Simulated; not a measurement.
A crystal relaxed with r2SCAN in a PAW code has space group Pmn2_1 (No. 31) and a = 3.294 Å, b = 4.604 Å, c = 5.294 Å.

```csv
atom,site,x,y,z
In,2a,0.0000,0.7261,0.0009
Xx,2a,0.0000,0.8065,0.4783
O,2a,0.0000,0.9841,0.3632
O,2a,0.0000,0.5217,0.6396
```

The r2SCAN gap is direct at Γ: 2.54 eV. HSE06 gives a direct gap of 3.53 eV at Γ. Meshes: r2SCAN 8×6×6, HSE06 4×4×4. r2SCAN's ε∞ is 3.9, 3.8 and 3.9 along x, y and z.

Question: Which element is Xx?
A. Cl
B. Rb
C. H
D. Na

Answer: C. Xx is H: an 8-atom cell of InO2H started from a crystallographic database with hydrogen sites as listed. Around In lie 6 O at 2.13–2.26 Å; around H lie 2 O at 1.02–1.56 Å; around O lie 1 H at 1.02 Å and 3 In at 2.24–2.26 Å; around O lie 1 H at 1.56 Å and 3 In at 2.13 Å.

The values are computed, spin-unpolarised, and not measurements.

Spin-orbit coupling is left out, which matters wherever the heavy atoms make up the band edges.

The meshes of the hybrids are coarse, so their gaps aren't converged to the digits shown.

Run times: 7 timed runs behind this (inputs of 8 atoms) needed 12 s to 3 min of wall time each (median 72 s), on 2 threads of AMD EPYC 7R13 (Zen 3), plus one NVIDIA H100 GPU for 2 of the runs. The hosts were shared, so the times are rough. The program was a development build.
